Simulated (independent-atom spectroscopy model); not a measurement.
Simulated survey. Each area is atoms × Dirac-Hartree-Slater cross section × dipole angular factor (unpolarised light) × TPP-2M mean free path, with flat transmission and tabulated elemental binding energies, so there are no chemical shifts. The TPP-2M gap parameter is set to 0, which shortens the paths if the solid is an insulator. Listed are full shells bound by more than 14 eV, with kinetic energy above 150 eV and area above 1 % of the strongest (a doublet is listed only if both partners pass the cuts on binding and kinetic energy, and then whole if its stronger partner passes 1 %); Auger lines and the 2s levels of N, O and F are left out, and shallow levels are bands in real solids. Conditions: photon energy 1486.7 eV, 54.7° between source and analyser; density 16.417 g/cm³.

Question: Every element of the compound shows at least one peak. Which elements are present, and in what ratio?

```
binding energy (eV)  relative intensity
               47.2                 3.5
               57.2                10.9
               74.2                 4.6
               82.3                 1.7
               83.9                93.3
               87.6                73.2
              107.2                 4.6
              335.1               100.0
              353.2                67.7
              546.3                43.8
              638.7                15.1
              642.7                14.7
              649.9                 7.7
              762.1                12.0
              769.1                 6.5
```

In this model the signal per atom, relative to the largest, is 0.604 for the peak at 638.7, 1.00 for the peak at 335.1.

Answer: MnAu₄. Assignments: 47.2 Mn 3p, 57.2 Au 5p3/2, 74.2 Au 5p1/2, 82.3 Mn 3s, 83.9 Au 4f7/2, 87.6 Au 4f5/2, 107.2 Au 5s, 335.1 Au 4d5/2, 353.2 Au 4d3/2, 546.3 Au 4p3/2, 638.7 Mn 2p3/2, 642.7 Au 4p1/2, 649.9 Mn 2p1/2, 762.1 Au 4s, 769.1 Mn 2s. Intensity over signal per atom gives Mn 15.1/0.604 ≈ 25, Au 100.0/1.00 ≈ 100, in the ratio 1 : 4.
